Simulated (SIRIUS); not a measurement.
# MnIr (P1) in SIRIUS: single point with PBEsol

Aim: the single point of MnIr with PBEsol.

All numbers are computed with SIRIUS 7.12.0; they aren't measurements. Logs are shortened: lines on timing, memory, paths and dates and some standing lists are left out, and cuts for length are marked. The log counts tension as positive stress, the text compression.

### Step 1. The cell of the first run

The typed cell holds 2 atoms: a = 2.726 Å, b = 2.726 Å, c = 3.643 Å, α = 90.00°, β = 90.00°, γ = 90.00°.

### Step 2. Single point, PBEsol, collinear spin, ferromagnetic start (atoms moved at random)

sirius.json

```json
{
  "control": {
    "processing_unit": "cpu",
    "std_evp_solver_name": "lapack",
    "gen_evp_solver_name": "lapack",
    "verbosity": 2,
    "print_forces": true,
    "ortho_rf": true,
    "use_second_variation": true,
    "rmt_max": 3.0,
    "num_bands_to_print": 24,
    "save_wf": true
  },
  "parameters": {
    "electronic_structure_method": "full_potential_lapwlo",
    "xc_functionals": ["XC_GGA_X_PBE_SOL", "XC_GGA_C_PBE_SOL"],
    "core_relativity": "dirac",
    "valence_relativity": "iora",
    "num_fv_states": 38,
    "smearing": "fermi_dirac",
    "smearing_width": 0.0018374661,
    "pw_cutoff": 20,
    "gk_cutoff": 3.91,
    "lmax_apw": 11,
    "lmax_rho": 8,
    "lmax_pot": 8,
    "num_mag_dims": 1,
    "auto_rmt": 0,
    "ngridk": [10, 10, 7],
    "shiftk": [0, 0, 0],
    "num_dft_iter": 80,
    "energy_tol": 1e-07,
    "density_tol": 1e-05,
    "use_symmetry": true
  },
  "settings": {"tol_ne": 1e-10},
  "iterative_solver": {"type": "exact"},
  "mixer": {"type": "anderson", "beta": 0.4, "max_history": 8},
  "unit_cell": {
    "lattice_vectors": [[5.1511980965, 0.0, 0.0], [0.0, 5.1511980965, 0.0], [0.0, 0.0, 6.884272272]],
    "atom_types": ["Ir", "Mn"],
    "atom_files": {"Ir": "Ir.json", "Mn": "Mn.json"},
    "atoms": {
      "Ir": [[-0.014161, 0.013541, -0.001376, 0.0, 0.0, 0.6]],
      "Mn": [[0.500349, 0.510401, 0.502387, 0.0, 0.0, 4.0]]
    }
  }
}
```

Ir.json

```json
{
  "name": "iridium",
  "symbol": "Ir",
  "number": 77,
  "mass": 192.217,
  "rmin": 1e-06,
  "rmt": 2.48,
  "nrmt": 800,
  "rinf": 13.6,
  "core": "1s2s2p3s3p3d4s4p4d",
  "valence": [
    {"basis": [{"enu": 0.21, "dme": 0, "n": 0, "auto": 0}, {"enu": 0.21, "dme": 1, "n": 0, "auto": 0}]},
    {"l": 0, "n": 1, "basis": [{"enu": 0.31, "dme": 0, "n": 0, "auto": 0}]},
    {"l": 1, "n": 2, "basis": [{"enu": 0.31, "dme": 0, "n": 0, "auto": 0}]},
    {"l": 2, "n": 3, "basis": [{"enu": 0.31, "dme": 0, "n": 0, "auto": 0}]},
    {"l": 3, "n": 4, "basis": [{"enu": 0.31, "dme": 0, "n": 0, "auto": 0}]},
    {"l": 4, "n": 5, "basis": [{"enu": 0.31, "dme": 0, "n": 0, "auto": 0}]}
  ],
  "lo": [
    {"l": 0, "basis": [{"enu": 0.31, "dme": 0, "n": 0, "auto": 0}, {"enu": 0.31, "dme": 1, "n": 0, "auto": 0}]},
    {
      "l": 0,
      "basis": [{"enu": -3.0441, "dme": 0, "n": 5, "auto": 1}, {"enu": -3.0441, "dme": 1, "n": 5, "auto": 1}]
    },
    {
      "l": 0,
      "basis": [{"enu": -3.0441, "dme": 1, "n": 5, "auto": 1}, {"enu": 0.31, "dme": 0, "n": 0, "auto": 0}]
    },
    {"l": 0, "basis": [{"enu": 0.31, "dme": 0, "n": 0, "auto": 0}, {"enu": 2.9115, "dme": 0, "n": 0, "auto": 0}]},
    {"l": 1, "basis": [{"enu": 0.31, "dme": 0, "n": 0, "auto": 0}, {"enu": 0.31, "dme": 1, "n": 0, "auto": 0}]},
    {
      "l": 1,
      "basis": [{"enu": -1.4621, "dme": 0, "n": 5, "auto": 1}, {"enu": -1.4621, "dme": 1, "n": 5, "auto": 1}]
    },
    {
      "l": 1,
      "basis": [{"enu": -1.4621, "dme": 1, "n": 5, "auto": 1}, {"enu": 0.31, "dme": 0, "n": 0, "auto": 0}]
    },
    {"l": 1, "basis": [{"enu": 0.31, "dme": 0, "n": 0, "auto": 0}, {"enu": 3.3017, "dme": 0, "n": 0, "auto": 0}]},
    {"l": 2, "basis": [{"enu": 0.31, "dme": 0, "n": 0, "auto": 0}, {"enu": 0.31, "dme": 1, "n": 0, "auto": 0}]},
    {"l": 2, "basis": [{"enu": 0.31, "dme": 1, "n": 0, "auto": 0}, {"enu": 0.31, "dme": 2, "n": 0, "auto": 0}]},
    {"l": 2, "basis": [{"enu": 0.31, "dme": 0, "n": 0, "auto": 0}, {"enu": 2.8464, "dme": 0, "n": 0, "auto": 0}]},
    {"l": 3, "basis": [{"enu": 0.31, "dme": 0, "n": 0, "auto": 0}, {"enu": 0.31, "dme": 1, "n": 0, "auto": 0}]},
    {
      "l": 3,
      "basis": [{"enu": -1.7596, "dme": 0, "n": 4, "auto": 1}, {"enu": -1.7596, "dme": 1, "n": 4, "auto": 1}]
    },
    {
      "l": 3,
      "basis": [{"enu": -1.7596, "dme": 1, "n": 4, "auto": 1}, {"enu": 0.31, "dme": 0, "n": 0, "auto": 0}]
    },
    {"l": 3, "basis": [{"enu": 0.31, "dme": 0, "n": 0, "auto": 0}, {"enu": 4.0821, "dme": 0, "n": 0, "auto": 0}]},
    {"l": 4, "basis": [{"enu": 0.31, "dme": 0, "n": 0, "auto": 0}, {"enu": 0.31, "dme": 1, "n": 0, "auto": 0}]},
    {"l": 4, "basis": [{"enu": 0.31, "dme": 0, "n": 0, "auto": 0}, {"enu": 3.4317, "dme": 0, "n": 0, "auto": 0}]}
  ],
  "free_atom": [... radial grid and density of the free atom, the start of the SCF ...]
}
```

Mn.json

```json
{
  "name": "manganese",
  "symbol": "Mn",
  "number": 25,
  "mass": 54.938045,
  "rmin": 1e-06,
  "rmt": 2.25,
  "nrmt": 800,
  "rinf": 15.98,
  "core": "1s2s2p",
  "valence": [
    {"basis": [{"enu": 0.21, "dme": 0, "n": 0, "auto": 0}, {"enu": 0.21, "dme": 1, "n": 0, "auto": 0}]},
    {"l": 0, "n": 1, "basis": [{"enu": 0.31, "dme": 0, "n": 0, "auto": 0}]},
    {"l": 1, "n": 2, "basis": [{"enu": 0.31, "dme": 0, "n": 0, "auto": 0}]},
    {"l": 2, "n": 3, "basis": [{"enu": 0.31, "dme": 0, "n": 0, "auto": 0}]},
    {"l": 3, "n": 4, "basis": [{"enu": 0.31, "dme": 0, "n": 0, "auto": 0}]}
  ],
  "lo": [
    {"l": 0, "basis": [{"enu": 0.31, "dme": 0, "n": 0, "auto": 0}, {"enu": 0.31, "dme": 1, "n": 0, "auto": 0}]},
    {
      "l": 0,
      "basis": [{"enu": -2.629, "dme": 0, "n": 3, "auto": 1}, {"enu": -2.629, "dme": 1, "n": 3, "auto": 1}]
    },
    {"l": 0, "basis": [{"enu": -2.629, "dme": 1, "n": 3, "auto": 1}, {"enu": 0.31, "dme": 0, "n": 0, "auto": 0}]},
    {"l": 0, "basis": [{"enu": 0.31, "dme": 0, "n": 0, "auto": 0}, {"enu": 3.4705, "dme": 0, "n": 0, "auto": 0}]},
    {"l": 1, "basis": [{"enu": 0.31, "dme": 0, "n": 0, "auto": 0}, {"enu": 0.31, "dme": 1, "n": 0, "auto": 0}]},
    {
      "l": 1,
      "basis": [{"enu": -1.4972, "dme": 0, "n": 3, "auto": 1}, {"enu": -1.4972, "dme": 1, "n": 3, "auto": 1}]
    },
    {
      "l": 1,
      "basis": [{"enu": -1.4972, "dme": 1, "n": 3, "auto": 1}, {"enu": 0.31, "dme": 0, "n": 0, "auto": 0}]
    },
    {"l": 1, "basis": [{"enu": 0.31, "dme": 0, "n": 0, "auto": 0}, {"enu": 3.9446, "dme": 0, "n": 0, "auto": 0}]},
    {"l": 2, "basis": [{"enu": 0.31, "dme": 0, "n": 0, "auto": 0}, {"enu": 0.31, "dme": 1, "n": 0, "auto": 0}]},
    {"l": 2, "basis": [{"enu": 0.31, "dme": 1, "n": 0, "auto": 0}, {"enu": 0.31, "dme": 2, "n": 0, "auto": 0}]},
    {"l": 2, "basis": [{"enu": 0.31, "dme": 0, "n": 0, "auto": 0}, {"enu": 3.3915, "dme": 0, "n": 0, "auto": 0}]},
    {"l": 3, "basis": [{"enu": 0.31, "dme": 0, "n": 0, "auto": 0}, {"enu": 0.31, "dme": 1, "n": 0, "auto": 0}]},
    {"l": 3, "basis": [{"enu": 0.31, "dme": 0, "n": 0, "auto": 0}, {"enu": 3.747, "dme": 0, "n": 0, "auto": 0}]}
  ],
  "free_atom": [... radial grid and density of the free atom, the start of the SCF ...]
}
```

sirius_start.json

```json
{
  "control": {
    "processing_unit": "cpu",
    "std_evp_solver_name": "lapack",
    "gen_evp_solver_name": "lapack",
    "verbosity": 1,
    "print_forces": false,
    "ortho_rf": true,
    "use_second_variation": true,
    "rmt_max": 3.0,
    "num_bands_to_print": 24,
    "save_wf": false
  },
  "parameters": {
    "electronic_structure_method": "full_potential_lapwlo",
    "xc_functionals": ["XC_LDA_X", "XC_LDA_C_PW"],
    "core_relativity": "dirac",
    "valence_relativity": "iora",
    "num_fv_states": 38,
    "smearing": "fermi_dirac",
    "smearing_width": 0.0055123983,
    "pw_cutoff": 20,
    "gk_cutoff": 3.13,
    "lmax_apw": 11,
    "lmax_rho": 8,
    "lmax_pot": 8,
    "num_mag_dims": 1,
    "auto_rmt": 0,
    "ngridk": [4, 4, 3],
    "shiftk": [0, 0, 0],
    "num_dft_iter": 30,
    "energy_tol": 0.01,
    "density_tol": 0.05,
    "use_symmetry": true
  },
  "settings": {"tol_ne": 1e-10},
  "iterative_solver": {"type": "exact"},
  "mixer": {"type": "anderson", "beta": 0.4, "max_history": 8},
  "unit_cell": {
    "lattice_vectors": [[5.1511980965, 0.0, 0.0], [0.0, 5.1511980965, 0.0], [0.0, 0.0, 6.884272272]],
    "atom_types": ["Ir", "Mn"],
    "atom_files": {"Ir": "Ir.json", "Mn": "Mn.json"},
    "atoms": {
      "Ir": [[-0.014161, 0.013541, -0.001376, 0.0, 0.0, 0.6]],
      "Mn": [[0.500349, 0.510401, 0.502387, 0.0, 0.0, 4.0]]
    }
  }
}
```

Potentials or basis: all-electron FP-LAPW, apw+lo standard.

On the command line:

```bash
$ OMP_NUM_THREADS=1 sirius.scf --input=sirius_start.json --output=start.json
$ OMP_NUM_THREADS=1 sirius.scf --input=sirius.json --output=output.json --task=1
```

Output:

```text
[info] SIRIUS version : 7.12.0
[info] number of MPI ranks           : 1
[info] MPI grid                      : 1 1
[info] maximum number of OMP threads : 1
[fft] FFT context for density and potential
[fft] =====================================
[fft]   plane wave cutoff                     : 20
[fft]   grid size                             : 36 36 48   total : 62208
[fft]   grid limits                           : -17 18   -17 18   -23 24
[fft]   number of G-vectors within the cutoff : 24671
[fft]   number of G-shells                    : 1850
[fft] FFT context for coarse grid
[fft] =====================================
[fft]   plane wave cutoff                     : 7.82
[fft]   grid size                             : 15 15 20   total : 4500
[fft]   grid limits                           : -7 7   -7 7   -9 10
[fft]   number of G-vectors within the cutoff : 1513
[fft]   number of G-shells                    : 147
[unit cell] lattice vectors
[unit cell]   a1 :       5.1511980965      0.0000000000      0.0000000000
[unit cell]   a2 :       0.0000000000      5.1511980965      0.0000000000
[unit cell]   a3 :       0.0000000000      0.0000000000      6.8842722720
[unit cell] reciprocal lattice vectors
[unit cell]   b1 :       1.2197522187      0.0000000000      0.0000000000
[unit cell]   b2 :       0.0000000000      1.2197522187      0.0000000000
[unit cell]   b3 :       0.0000000000      0.0000000000      0.9126869274
[unit cell] unit cell volume :       182.67307585 [a.u.^3]
[unit cell] 1/sqrt(omega)    :         0.07398825
[unit cell] MT volume        :       111.60452191 (61.10%)
[unit cell] IT volume        :        71.06855394 (38.90%)
[unit cell] number of atom types : 2
[unit cell] type id : 0 symbol : Ir mt_radius :   2.480000 num_atoms : 1
[unit cell] type id : 1 symbol : Mn mt_radius :   2.250000 num_atoms : 1
[unit cell] total number of atoms : 2
[unit cell] number of symmetry classes : 2
[unit cell] atom id  type id  class id             position                      vector_field
[unit cell] ------------------------------------------------------------------------------------------
[unit cell]      0        0        0     -0.01416   0.01354  -0.00138      0.00000   0.00000   0.60000
[unit cell]      1        1        1      0.50035   0.51040   0.50239      0.00000   0.00000   4.00000
[unit cell] atom id         position (Cartesian, a.u.)
[... 731 lines left out ...]
[generate_core_charge_density]   n,l,k : 2 1 1  energy :        -467.06353593
[generate_core_charge_density]   n,l,k : 2 1 2  energy :        -407.27212054
[generate_core_charge_density]   n,l,k : 3 0 1  energy :        -113.57534602
[generate_core_charge_density]   n,l,k : 3 1 1  energy :        -104.37535403
[... 65 lines left out ...]
[find] valence_eval_sum               :     -45.53983003
[find] core_eval_sum                  :  -11579.28057502
[find] kinetic energy                 :   21516.02502643
[find] enuc                           :  -23821.14136007
[find] <rho|V^{XC}>                   :    -520.12175914
[find] <rho|E^{XC}>                   :    -395.20981598
[find] <mag|B^{XC}>                   :      -0.05660063
[find] <rho|V^{H}>                    :  -32620.66707171
[find] smearing (-TS)                 :      -0.00063071
[find] SCF correction                 :       0.00002245
[find] Total energy                   :  -19010.65966303 (Ha),  -38021.31932607 (Ry)
[find] Free energy (E-TS)             :  -19010.66029375 (Ha),  -38021.32058750 (Ry)
[find] band gap (eV)                  :       0.00000000
[find] Efermi                         :       0.42411929
[find] iteration : 14, RMS (target) : 4.1705e-06 (1.0000e-05) , energy difference (target) : 7.3269e-09 (1.0000e-07)
[find] converged after 15 SCF iterations!
[find] Charges and magnetic moments
[find] --------------------------------------------------------------------------------
[find] atom      charge    core leakage                 moment                |moment|
[find] --------------------------------------------------------------------------------
[find]    0   75.423367    1.674955e-07  [  0.00000,   0.00000,  -0.14476]    0.144759
[find]    1   23.576287    2.667940e-11  [  0.00000,   0.00000,   1.64791]    1.647905
[find] total core leakage    : 1.67522228e-07
[find] interstitial charge   : 3.000338
[find] interstitial moment   : [  0.00000,   0.00000,   0.02975], magnitude : 0.029748
[find] total charge          : 101.999992
[find] total moment          : [  0.00000,   0.00000,   1.53289], magnitude : 1.532893
[find] Energy
[find] --------------------------------------------------------------------------------
[find] valence_eval_sum               :     -45.53983003
[find] core_eval_sum                  :  -11579.28057502
[find] kinetic energy                 :   21516.02502643
[find] enuc                           :  -23821.14136007
[find] <rho|V^{XC}>                   :    -520.12175914
[find] <rho|E^{XC}>                   :    -395.20981598
[find] <mag|B^{XC}>                   :      -0.05660063
[find] <rho|V^{H}>                    :  -32620.66707171
[find] smearing (-TS)                 :      -0.00063071
[find] SCF correction                 :       0.00002245
[find] Total energy                   :  -19010.65966303 (Ha),  -38021.31932607 (Ry)
[find] Free energy (E-TS)             :  -19010.66029375 (Ha),  -38021.32058750 (Ry)
[find] band gap (eV)                  :       0.00000000
[find] Efermi                         :       0.42411929
[ground_state]
[ground_state] ==== total Forces in Ha/bohr =====
[ground_state] atom:    0, force:       0.0029750     -0.0006478      0.0016220
[ground_state] atom:    1, force:      -0.0028176      0.0006122     -0.0015320
[ground_state] ==== contribution from density =====
[ground_state] atom:    0, force:      -0.0461258      0.0100524     -0.0217294
[ground_state] atom:    1, force:       0.0054411     -0.0011953      0.0016011
[ground_state] ==== contribution from Hartree potential =====
[ground_state] atom:    0, force:       0.0538078     -0.0117216      0.0276050
[ground_state] atom:    1, force:      -0.0117126      0.0025597     -0.0064945
[ground_state] ==== contribution from IBS =====
[ground_state] atom:    0, force:      -0.0047069      0.0010214     -0.0042536
[ground_state] atom:    1, force:       0.0034539     -0.0007522      0.0033614
```

It took 12 min on 1 thread of Arm Neoverse V1, shared host; peak memory 1.9 GiB.

Results:

```yaml
Free_energy: -517306.4200 eV
Largest_force: 0.177 eV/Å
Band_gap_on_the_k_mesh: none (metal or under the smearing width)
Net_moment: 1.53 μB per cell
Site_moments: Ir -0.14; Mn +1.65 μB
All_electrons_inside_the_program's_atomic_spheres: Ir 75.42; Mn 23.58 (radii Ir 2.48, Mn 2.25 bohr)
```

Forces on the atoms (eV/Å):
```
Ir   0.153 -0.033  0.083
Mn  -0.145  0.031 -0.079
```
